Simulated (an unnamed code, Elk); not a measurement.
RbBr (Pm-3m): several responses side by side

The conventional cell has a = 4.070 Å, b = 4.070 Å, c = 4.070 Å, α = 90.00°, β = 90.00°, γ = 90.00°. Rb (atom 1) is surrounded by 8 Br at 3.52 Å. Br (atom 2) has 8 Rb at 3.52 Å as nearest neighbours.

The structure is one entry of a database and needn't be the stable phase. The unnamed code runs use the cell relaxed by PAW under their functional, Elk runs the cell as listed.

(1) What are its gap and electron mass? (PBEsol, all-electron LAPW in the unnamed code, scalar-relativistic; a = 4.070 Å; k mesh 6×6×6, fixed occupations, basis error target 1 meV/atom)

(2) How far does TB-mBJ open the gap? (TB-mBJ, all-electron APW+lo in Elk 11.2.3 with local patches, scalar-relativistic; a = 4.126 Å; k mesh 12×12×12, Fermi-Dirac smearing of 0.027 eV, RKmax 7.5; semilocal: PBEsol on 12×12×12)

(3) How stiff is it? (PBEsol, all-electron LAPW in the unnamed code, scalar-relativistic; a = 4.070 Å; k mesh 6×6×6, strains of ±0.003, fixed occupations, basis error target 0.5 meV/atom)

## Answers

(1) Kohn-Sham band edges (the gap between refined extrema, the direct gap on the fine mesh): gap = 4.04 eV, least direct gap = 4.20 eV, electron conductivity mass = 0.303 mₑ, ε∞ without local fields (PAW) = 3.31.

(2) Kohn-Sham gaps on a k mesh: semilocal gap = 3.92 eV, TB-mBJ gap = 6.24 eV, c = 1.34.

(3) Elastic moduli (Hill averages, relaxed ions; θ_D from sound speeds over directions): B = 17.2 GPa, G = 9.9 GPa, C11 = 37.5 GPa, C44 = 7.4 GPa, ν = 0.258, θ_D = 158 K.

Keep in mind: no spin-orbit coupling on heavy atoms (band edges, TB-mBJ); semilocal gaps are low, and light masses and ε∞ follow the gap (band edges); TB-mBJ has no energy functional, levels alone carry meaning (TB-mBJ).

Time and hardware: 6 timed runs behind this (inputs of 2 atoms), on one thread of various AMD EPYC and Arm Neoverse processors. Among them: PBEsol elastic-constant run in the unnamed code, 23 s; PBEsol band structure in the unnamed code (2 runs), 25 to 41 s each. The hosts were shared, and the unnamed code was a development build.
